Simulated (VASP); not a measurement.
NbRh, 2 atoms in the cell. Symmetry: P4/mmm, No. 123, tetragonal system. Conventional cell: a = 2.842 Å, b = 2.842 Å, c = 3.809 Å, α = 90.00°, β = 90.00°, γ = 90.00°. Around Rh (site symmetry 4/mmm) lie 8 Nb at 2.77 Å and 4 Rh at 2.84 Å. Around Nb (site symmetry 4/mmm) lie 8 Rh at 2.77 Å and 4 Nb at 2.84 Å. 

- Program: VASP 6.6.1
- Task: single point
- Functional: PBE
- Potentials or basis: VASP PAW PBE potentials, release 64 (Rh_pv, Nb_sv)
- Cutoff: 520 eV
- k mesh: 9 × 9 × 7
- Occupations: gaussian, width 0.013 eV
- Spin: no spin polarisation
- Further INCAR settings: ALGO = Fast; EDIFF = 1e-06; NBANDS = 21

Potentials or basis: VASP PAW PBE potentials, release 64 (Rh_pv, Nb_sv).

Run with:

```bash
$ cat potpaw_PBE.64/Rh_pv/POTCAR potpaw_PBE.64/Nb_sv/POTCAR > POTCAR
$ mpirun -np 1 vasp_std > vasp.out
```

Hardware: 1 thread of Intel(R) Xeon(R) 6975P-C (Granite Rapids), with other jobs on the host.

Task: Estimate the wall time of this run.

Result: Run time: 22 s on 1 thread of Intel(R) Xeon(R) 6975P-C (Granite Rapids), with other jobs on the host, peak memory 0.16 GiB. Counts: scf iterations 19, k points 60.
